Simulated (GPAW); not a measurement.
Runs of GPAW 26.7.0 on Ag. The structure is hexagonal, space group P6_3/mmc (No. 194). Conventional cell: a = 2.930 Å, b = 2.930 Å, c = 4.790 Å, α = 90.00°, β = 90.00°, γ = 120.00°. Ag (site symmetry -6m2) has 12 Ag at 2.93 Å as nearest neighbours. This isn't the form of Ag at room conditions, which is fcc.

| level | cell | target pressure | gap on the mesh (eV) | pressure (GPa) | relaxed volume (Å³/atom) |
| --- | --- | --- | --- | --- | --- |
| PBEsol | relaxed to 20 GPa | 20 GPa | none | 20.1 | - |
| PBEsol+D3(BJ)+ATM | relaxed | - | none | 0.1 | (a) |
| PBEsol | relaxed | - | none | 0.0 | 16.77 |
| PBEsol | relaxed to 30 GPa | 30 GPa | none | 30.2 | - |
| PBEsol | relaxed to 2 GPa | 2 GPa | none | 2.1 | - |

Alike in all rows: task relaxation of cell and atoms; potentials or basis PAW data sets generated in the run's folder for this functional, pw; no spin polarisation; k mesh 8 × 8 × 4; cutoff (eV) 600; smearing fermi-dirac 0.05 eV.

Task: Estimate the missing entries.

Result: (a) 16.19.

Caveats: the real-space grid changes only in steps as the cell moves; the volume moved by over 15 % at a fixed basis, so the end points are rough (some runs); pairwise dispersion overbinds metals, which lowers pressure and volume (some runs).

A k mesh can miss the band edges, and the runs leave out spin-orbit coupling on Ag.

A gap of «none» marks a metal or a gap under the smearing width.

Run times: 5 timed runs behind this (inputs of 2 atoms) took 2 to 2.8 min of wall time each (median 2.7 min), on one thread of Arm Neoverse V1 or Intel Xeon Platinum 8559C (Emerald Rapids). The hosts were shared, so the times are rough.
